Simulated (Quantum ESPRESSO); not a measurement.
Runs of Quantum ESPRESSO 7.5 on SiO2. Symmetry: P4_2/mnm, No. 136, tetragonal system. Conventional cell: a = 4.233 Å, b = 4.233 Å, c = 2.693 Å, α = 90.00°, β = 90.00°, γ = 90.00°. Around Si (site symmetry mmm) lie 6 O at 1.78 to 1.84 Å. O (site symmetry m2m) has 3 Si at 1.78 to 1.84 Å as nearest neighbours. The cell comes from a database or a generator and needn't be the stable form of this composition.

```csv
task,level,potentials or basis,cell,k mesh,form of the LDA correlation,pressure (GPa),largest force (eV/Å)
dielectric tensor,LDA,GBRV 1.5 LDA,as given,"4 × 4 × 8, shifted",PZ81,(b),0.12
dielectric tensor,AM05,GBRV 1.5 PBE,as given,"4 × 4 × 8, shifted",-,-4.7,0.02
phonons,LDA,GBRV 1.5 LDA,relaxed,"4 × 4 × 6, shifted",PZ81,0.1,-
dielectric tensor,PBEsol,GBRV 1.5 PBEsol,as given,"4 × 4 × 8, shifted",-,-6.4,0.03
dielectric tensor,BLYP,GBRV 1.5 PBE,as given,"4 × 4 × 8, shifted",-,(a),0.03
dielectric tensor,WC,GBRV 1.5 PBE,as given,"4 × 4 × 8, shifted",-,-4.8,-
```

Alike in all rows: no spin polarisation; cutoff (eV) 612; smearing fermi-dirac 0.05 eV.

Problem. Estimate the missing entries.

Solution. (a) 7.1; (b) -13.5.

Caveats: the cell is more than 3 GPa from zero pressure, which shifts response properties (some runs); the potentials were made for another functional, which shifts forces and pressure (some runs).

Runs at the PBE level aren't shown here.

Cost: 6 timed runs behind this took 4 to 12 min of wall time each (median 4.6 min), on one thread of Intel Xeon at 2.5 GHz (Skylake/Cascade Lake). Of these: LDA phonon run, 12 min. The hosts were shared with other jobs, which can slow a run.
